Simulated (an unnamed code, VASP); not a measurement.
**Two plane-wave programs on SnS**

```
Sn S
1.0
     2.07400   -5.74000    0.00000
     2.07400    5.74000    0.00000
     0.00000    0.00000    4.17700
Sn S
2 2
Direct
  0.88000 0.12000 0.25000
  0.12000 0.88000 0.75000
  0.65100 0.34900 0.25000
  0.34900 0.65100 0.75000
```

Alike in both runs: task electric field gradients; functional PBE; k mesh 7 × 7 × 7; occupations fermi-dirac, width 0.01 eV; no spin polarisation.

```csv
,VASP,unnamed code
version,VASP 6.6.1,unnamed code
potentials or method,"VASP PAW PBE potentials, release 64 (Sn_d, S)","PAW with the unnamed code's default frozen-core files, scalar-relativistic"
plane-wave cutoff (eV),520,420
valence electrons in the cell,40,40
```

```tsv
	VASP	unnamed code	unnamed code less VASP
gap on the k mesh at the Fermi level (eV)	0.84	0.85	+0.012
pressure (GPa)	-1.4	-1.4	+0.05
largest component of the traceless stress (GPa)	1.00	1.03	+0.029
rms of the force components (eV/Å)	0.175	0.175	-0.0002
Vzz of the field gradient on the site that differs most (V/Å²)	-152.4	-158.5	-6.05
```

Atom by atom the forces differ by 0.001 eV/Å (rms over components). With one functional, cell and mesh, what is left measures potentials, basis and numerics. The unnamed code warned: «gradients_without_spin_orbit».

Caveats: spin-orbit coupling is left out, which moves the levels of the heavy elements; an odd mesh through Γ misses points on the zone boundary, where band edges often lie; the cell was measured hot, at 905 K.
